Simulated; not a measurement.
**YB₂: distorted cells**

Level of theory: DFT PBE, scalar-relativistic, plane waves, PAW.

Settings: cutoff 420 eV, Γ-centred mesh 15×15×12 on the computed 3-atom cell, Gaussian smearing of 0.10 eV; no spin polarisation.

Reference cell:

```yaml
crystal:
  lattice:
    - [3.30420, 0.00000, 0.00000]
    - [-1.65210, 2.86152, 0.00000]
    - [0.00000, 0.00000, 3.84650]
  atoms:
    - { symbol: Y, position: [0.00000, 0.00000, 0.00000] }
    - { symbol: B, position: [0.33333, 0.66667, 0.50000] }
    - { symbol: B, position: [0.66667, 0.33333, 0.50000] }
```

Each variant moves atoms of this cell by the vectors given, if any (Å), and then applies a symmetric strain (tensor components, Cartesian axes). The reference cell isn't relaxed at this level. Energies are per atom at zero smearing, counted from the lowest variant. Pressure is positive in compression.

1. strain (xx yy zz yz xz xy, %) -0.80 -0.80 -9.80 0.00 0.00 0.00
2. strain (xx yy zz yz xz xy, %) -0.57 -0.57 8.43 0.00 0.00 0.00
3. strain (xx yy zz yz xz xy, %) 2.01 2.01 -0.99 0.00 0.00 0.00
4. strain (xx yy zz yz xz xy, %) 6.01 6.01 0.01 0.00 0.00 0.00
5. strain (xx yy zz yz xz xy, %) -1.53 -1.53 -3.03 0.00 0.00 0.00

```csv
result,ΔE (meV/atom),P (GPa)
A,149.2,25.13
B,94.1,-15.62
C,0.0,-4.94
D,53.9,-9.67
E,11.3,11.04
```

Task: Which variant gave which result?

Result: A is 1, B is 4, C is 3, D is 2, E is 5. The pressure falls as the cell grows: from the smallest volume to the largest the variants are 1, 5, 3, 2, 4.

Timing: 5 timed runs behind this (PBE single point; inputs of 3 atoms) took 5.9 to 7.2 s of wall time each (median 7.1 s), on one thread (processor not recorded). Launch command: `dft run input.yaml --threads 1 --pin off --max-ram 1331MiB --backend cpu --events-out ev --progress --plain --runs-dir out`. The program was a development build.
